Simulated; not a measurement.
# PbSe (Pm-3m): a series of runs, part 2 of 2

Earlier steps stand in the parts before.

**5. Band structure, LDA, spin-orbit coupling, no magnetisation**

input.yaml

```yaml
crystal:
  lattice:
    - [3.784322, 0.0, 0.0]
    - [0.0, 3.784322, 0.0]
    - [0.0, 0.0, 3.784322]
  atoms:
    - { symbol: Pb, position: [0.0, 0.0, 0.0] }
    - { symbol: Se, position: [0.5, 0.5, 0.5] }
hamiltonian:
  xc: lda
  pseudopotentials: { kind: paw_fr }
magnetization:
  noncollinear: true
  spin_orbit: true
kpoints:
  mp_grid: { grid: [5, 5, 5] }
  band_path:
    path:
      - [[0.0, 0.0, 0.0], [0.0, 0.5, 0.0], [0.5, 0.5, 0.0], [0.0, 0.0, 0.0], [0.5, 0.5, 0.5], [0.0, 0.5, 0.0]]
      - [[0.5, 0.5, 0.0], [0.5, 0.5, 0.5]]
    npoints: 14
scf:
  occupations: { method: fermi_dirac, width: 0.05 }
  n_extra_bands: 6
output:
  forces: true
  stress: true
  eigenvalues: true
  fatbands: false
```

Potentials or basis: built-in PAW.

The run is started by

```
dft run input.yaml --threads 2 --pin off --max-ram 5632MiB --backend cpu --events-out ev --progress --plain --runs-dir out
```

The program printed:

```text
Warning: RAYON_NUM_THREADS=2 ignored (pool sized by the plan → 2); use --threads N
scf.n_extra_bands = 6 over 30 filled bands (N_el = 30.0): the run solves 36 bands
Engine: dft, aarch64-unknown-linux-gnu
Pseudopotentials: kind: paw_fr
Pseudopotential: Pb, paw_fr, valence charge 14, recommended cutoff 420 eV (normal), Pb.paw#standard-fr
Pseudopotential: Se, paw_fr, valence charge 16, recommended cutoff 420 eV (normal), Se.paw#standard-fr
Functional definition: SPW92
  exchange = slater_x
  correlation = pw_c
non-collinear run that drives no moment, with spin-orbit: no starting moment large enough to seed its density (crystal.atoms[].spin), no starting occupations that ask for one, no magnetisation constraint and no magnetic field, so the semilocal B_xc is pinned to zero
Crystal: 2 atoms, lattice volume = 54.196 Å³
Basis set: ecut = 420 eV, 1021 PW (Γ)
Bands: 36, of which v1, the nominal top of the filled ones, is band 30 counted from 1 (29 counted from 0)
Symmetry: 48 space group operations + 48 with time reversal
Magnetic group: BNS 221.93 (UNI 1595), of the structure as read, at distance tolerance 3.8e-5 Å
k-points: 10 of 125
Projection manifold: j_resolved (fully-relativistic pseudo-atomic orbitals)
Non-local potential: Pb, projectors of the file, l = 0: 2, l = 1: 4, l = 2: 4, l = 3: 4
Non-local potential: Se, projectors of the file, l = 0: 2, l = 1: 4, l = 2: 6, l = 3: 2
PAW form: soft (Blöchl's): semilocal exchange-correlation on the pseudo side does not see the compensation charge
PAW frozen core: Pb, regenerated for the run's functional, and the local potential with it (the file was generated under x = pbe(κ = 0.804, μ = 0.2195149727645171), c = pbe(β = 0.06672455060314922))
PAW frozen core: Se, regenerated for the run's functional, and the local potential with it (the file was generated under x = pbe(κ = 0.804, μ = 0.2195149727645171), c = pbe(β = 0.06672455060314922))
PAW one-centre angular grid: Pb, 590 points (default); XC on 64 Gauss nodes
PAW one-centre angular grid: Se, 590 points (default); XC on 64 Gauss nodes
Initial density: superposition of atomic densities (chi_scale 0.1, normalization cell, long waves kept (reshape's long-wave potential 0.00 eV rms))
Initial wavefunctions: pseudopotential atomic-orbital guess
Functional: x = slater, c = lda
SCF iter   1: F=—  HF=-17023.135841 eV  |F-HF|=—  |Δ(HF+E_count)|=         —  Δρ=1.88e-2  dr2=3.52e-1  dr2_m=0.00e0 (ungated)  ethr=3.10e-3  |M|=0.00e0 ∫|m|=0.00e0 μB  |m|>n=0.0e0 m-floor=0.0e0 τ_xc=0.0e0  β_m=0.30  ⟨swp⟩=10.4  Hψ=911  notcnv=0
preconditioner: auto → Resta (q_TF=auto, 2.472 Å⁻¹)  ε∞=3.7  [insulator: Δε(μ)=1.043 eV  Ē_g=13.826 eV  σ=0.050 eV  W_gap=0.66  n_scr=18 (ndim 8)  ℏωp=22.6 eV  f_vac=0.000  D(μ)=1.92/eV (n_scr^D=18)  ε∞_Penn≈3.7]
spin=Noncollinear: Resta preconditioning applied to the charge; magnetization (m_x, m_y, m_z) channels mix plain (no charge-response kernel on spin).
SCF iter   2: F=—  HF=-17023.074346 eV  |F-HF|=—  |Δ(HF+E_count)|=   6.15e-2  Δρ=1.12e-2  dr2=1.12e-1  dr2_m=0.00e0 (ungated)  ethr=1.17e-3  |M|=0.00e0 ∫|m|=0.00e0 μB  |m|>n=0.0e0 m-floor=0.0e0 τ_xc=0.0e0  β_m=0.49  ⟨swp⟩=1.5  Hψ=227  notcnv=0  defer=14
SCF iter   3: F=—  HF=-17023.046310 eV  |F-HF|=—  |Δ(HF+E_count)|=   2.80e-2  Δρ=3.52e-3  dr2=7.67e-3  dr2_m=0.00e0 (ungated)  ethr=3.72e-4  |M|=0.00e0 ∫|m|=0.00e0 μB  |m|>n=0.0e0 m-floor=0.0e0 τ_xc=0.0e0  β_m=0.62  ⟨swp⟩=2.3  Hψ=219  notcnv=0  defer=16
SCF iter   4: F=—  HF=-17023.044796 eV  |F-HF|=—  |Δ(HF+E_count)|=   1.51e-3  Δρ=8.70e-4  dr2=4.32e-4  dr2_m=0.00e0 (ungated)  ethr=2.56e-5  |M|=0.00e0 ∫|m|=0.00e0 μB  |m|>n=0.0e0 m-floor=0.0e0 τ_xc=0.0e0  β_m=0.65  ⟨swp⟩=1.6  Hψ=215  notcnv=0  defer=14
SCF iter   5: F=—  HF=-17023.044748 eV  |F-HF|=—  |Δ(HF+E_count)|=   4.73e-5  Δρ=2.06e-4  dr2=2.60e-5  dr2_m=0.00e0 (ungated)  ethr=1.44e-6  |M|=0.00e0 ∫|m|=0.00e0 μB  |m|>n=0.0e0 m-floor=0.0e0 τ_xc=0.0e0  β_m=0.82  ⟨swp⟩=2.1  Hψ=298  notcnv=0  defer=14
SCF iter   6: F=—  HF=-17023.044748 eV  |F-HF|=—  |Δ(HF+E_count)|=   8.53e-8  Δρ=5.98e-5  dr2=3.19e-6  dr2_m=0.00e0 (ungated)  ethr=8.66e-8  |M|=0.00e0 ∫|m|=0.00e0 μB  |m|>n=0.0e0 m-floor=0.0e0 τ_xc=0.0e0  β_m=0.85  ⟨swp⟩=2.7  Hψ=313  notcnv=0  defer=14
SCF iter   7: F=—  HF=-17023.044747 eV  |F-HF|=—  |Δ(HF+E_count)|=   1.03e-6  Δρ=1.53e-5  dr2=2.27e-7  dr2_m=0.00e0 (ungated)  ethr=1.06e-8  |M|=0.00e0 ∫|m|=0.00e0 μB  |m|>n=0.0e0 m-floor=0.0e0 τ_xc=0.0e0  β_m=0.84  ⟨swp⟩=2.3  Hψ=325  notcnv=0  defer=14
SCF iter   8: F=-17023.044747 eV  HF=-17023.044747 eV  |F-HF|=3.36e-9  |Δ(HF+E_count)|=   4.16e-8  Δρ=3.10e-6  dr2=7.61e-9  dr2_m=0.00e0 (ungated)  ethr=3.33e-10  |M|=0.00e0 ∫|m|=0.00e0 μB  |m|>n=0.0e0 m-floor=0.0e0 τ_xc=0.0e0  ⟨swp⟩=9.0  Hψ=742  notcnv=0
SCF 1 converged in 8 iterations: F = -17023.044747 eV  dr2 = 7.61e-9
NSCF: frozen V_eff on 86 k-points
SCF converged after 8 iterations
Magnetization: |M| = 0.0000 μB,  M = (+0.0000, +0.0000, +0.0000) μB
Absolute magnetization: 0.0000 μB (∫|m|)
  site 0: m = (+0.0000, +0.0000, +0.0000) μB, |m| = 0.0000 μB  (R = 1.35 Å)
  site 1: m = (+0.0000, +0.0000, +0.0000) μB, |m| = 0.0000 μB  (R = 1.35 Å)
Free energy (F): -17023.044747 eV
Harris-Foulkes:  -17023.044747 eV  (|F-HF|=3.36e-9)
Internal energy: -17023.030869 eV  (E = F + TS)
E sigma→0 (E₀):  -17023.037808 eV
Entropy (-TS):   -0.013879 eV (-6.939 meV/atom)
Fermi energy:    9.019004 eV
--- Per-component energies (eV) ---
  E_band       = -413.604235
  E_kinetic    = 406.281484
  E_local      = -3337.861441  (includes V_loc(G=0)·N_el)
  E_nonlocal   = -234.058782
  E_hartree    = 1552.560395
  E_xc         = -322.523584
  E_vxc        = -231.703045  (∫ρ·V_xc dr)
  E_paw        = -11966.157831  (= ΣΔE_a)
  E_vpaw       = -121.380503  (= ΣTr[D̂ρ^β])
  E_aug_tail   = -0.000566  (compensation charges beyond the density's cutoff)
  E_ewald      = -3123.448419
  E_core_change = 2.177875  (= ΣΔE_core)
  E_smearing   = -0.013879  (= −TS)
  E_closure    = 0.000000  (closes the sum)
  Σ components = -17023.044747   (vs F -17023.044747, Δ=0.00e0)
--- Forces (eV/Å), atoms counted from 1 ---
  atom   1  Pb     0.00000000     0.00000000    -0.00000000
  atom   2  Se     0.00000000     0.00000000     0.00000000
  max |Σ_I F_I| component: 1.84e-29 eV/Å
--- Stress (GPa, compression-positive) ---
       -4.969597       0.000000       0.000000
        0.000000      -4.969597       0.000000
        0.000000       0.000000      -4.969597
  P = ⅓ Tr σ = -4.9696 GPa (-49.696 kbar)
--- Band table (eV; the first three rows and the last of 10) ---
  k-point 0: bands = ["-38.5123", "-38.5123", "-38.5123", "-38.5123", "-37.6153", "-37.6153", "-37.6151", "-37.6151", "-37.6151", "-37.6151", "-8.9060", "-8.9060", "-8.9060", "-8.9060", "-6.3482", "-6.3482", "-6.3482", "-6.3482", "-6.2470", "-6.2470", "-4.1329", "-4.1329", "2.0632", "2.0632", "7.1008", "7.1008", "7.8278", "7.8278", "7.8278", "7.8278", "13.3515", "13.3515", "14.3130", "14.3130", "14.3130", "14.3130"]
  k-point 1: bands = ["-38.5123", "-38.5123", "-38.5122", "-38.5122", "-37.6154", "-37.6154", "-37.6151", "-37.6151", "-37.6150", "-37.6150", "-8.9071", "-8.9071", "-8.8985", "-8.8985", "-6.3489", "-6.3489", "-6.3285", "-6.3285", "-6.2583", "-6.2583", "-3.8597", "-3.8597", "1.5165", "1.5165", "7.2618", "7.2618", "7.9226", "7.9226", "8.1476", "8.1476", "12.0936", "12.0936", "13.9139", "13.9139", "14.6158", "14.6158"]
  k-point 2: bands = ["-38.5123", "-38.5123", "-38.5122", "-38.5122", "-37.6154", "-37.6154", "-37.6151", "-37.6151", "-37.6149", "-37.6149", "-8.9090", "-8.9090", "-8.8873", "-8.8873", "-6.3524", "-6.3524", "-6.2961", "-6.2961", "-6.2741", "-6.2741", "-3.2697", "-3.2697", "0.4610", "0.4610", "8.0159", "8.0159", "8.5988", "8.5988", "8.8251", "8.8251", "9.8069", "9.8069", "12.2177", "12.2177", "13.4099", "13.4099"]
  k-point 9: bands = ["-38.5121", "-38.5121", "-38.5121", "-38.5121", "-37.6156", "-37.6156", "-37.6147", "-37.6147", "-37.6147", "-37.6147", "-8.8879", "-8.8879", "-8.8868", "-8.8868", "-6.3554", "-6.3554", "-6.2706", "-6.2706", "-6.2646", "-6.2646", "-2.3687", "-2.3687", "2.3458", "2.3458", "6.2127", "6.2127", "6.3749", "6.3749", "6.6744", "6.6744", "8.7056", "8.7056", "9.7270", "9.7270", "10.7255", "10.7255"]
```

Wall time 14 s (2 threads of Arm Neoverse V1, shared host); peak memory 0.47 GiB.

What came out:

| Property | Result |
| --- | --- |
| Free energy | -17023.0447 eV |
| Pressure | -5.0 GPa |
| Band gap on the k mesh | none (metal or under the smearing width) |

Levels at the corners of the path, in eV from the Fermi level:
| point | band 26 | band 27 | band 28 | band 29 | band 30 | band 31 | band 32 | band 33 | band 34 | band 35 |
| --- | --- | --- | --- | --- | --- | --- | --- | --- | --- | --- |
| Γ | -1.92 | -1.19 | -1.19 | -1.19 | -1.19 | 4.33 | 4.33 | 5.29 | 5.29 | 5.29 |
| X | -0.45 | -0.15 | -0.15 | -0.07 | -0.07 | -0.04 | -0.04 | 2.88 | 2.88 | 4.11 |
| M | -4.41 | -4.15 | -4.15 | 0.05 | 0.05 | 3.21 | 3.21 | 4.50 | 4.50 | 5.45 |
| Γ | -1.92 | -1.19 | -1.19 | -1.19 | -1.19 | 4.33 | 4.33 | 5.29 | 5.29 | 5.29 |
| R | -2.40 | -2.14 | -2.14 | -2.14 | -2.14 | -1.55 | -1.55 | -0.05 | -0.05 | -0.05 |
| X | -0.45 | -0.15 | -0.15 | -0.07 | -0.07 | -0.04 | -0.04 | 2.88 | 2.88 | 4.11 |
| M | -4.41 | -4.15 | -4.15 | 0.05 | 0.05 | 3.21 | 3.21 | 4.50 | 4.50 | 5.45 |
| R | -2.40 | -2.14 | -2.14 | -2.14 | -2.14 | -1.55 | -1.55 | -0.05 | -0.05 | -0.05 |

Caveat: the PAW data sets come from PBE, with cores solved anew for the run's functional, which leaves a small shift of forces and pressure.

**6. Overview**

```csv
level,spin,k mesh,gap on the mesh (eV),pressure (GPa)
PBE,off,7 × 7 × 7,none,-0.2
PBE,"SOC, no magnetisation",5 × 5 × 5,none,-0.4
LDA,off,7 × 7 × 7,none,-4.8
LDA,"SOC, no magnetisation",5 × 5 × 5,none,-5.0
```

Alike in all rows: task band structure; potentials or basis built-in PAW; cell as given; cutoff (eV) 420; smearing fermi-dirac 0.05 eV.

The pressure there spans -5.0 GPa (LDA) to -0.2 GPa (PBE); a positive pressure means that this level wants a larger cell, a negative one a smaller.

Caveats: spin-orbit coupling is left out, which moves the levels of the heavy elements (some runs); the PAW data sets come from PBE, with cores solved anew for the run's functional, which leaves a small shift of forces and pressure (some runs).

Total energies depend on the potentials used, so only differences within one code and one set of settings carry meaning.
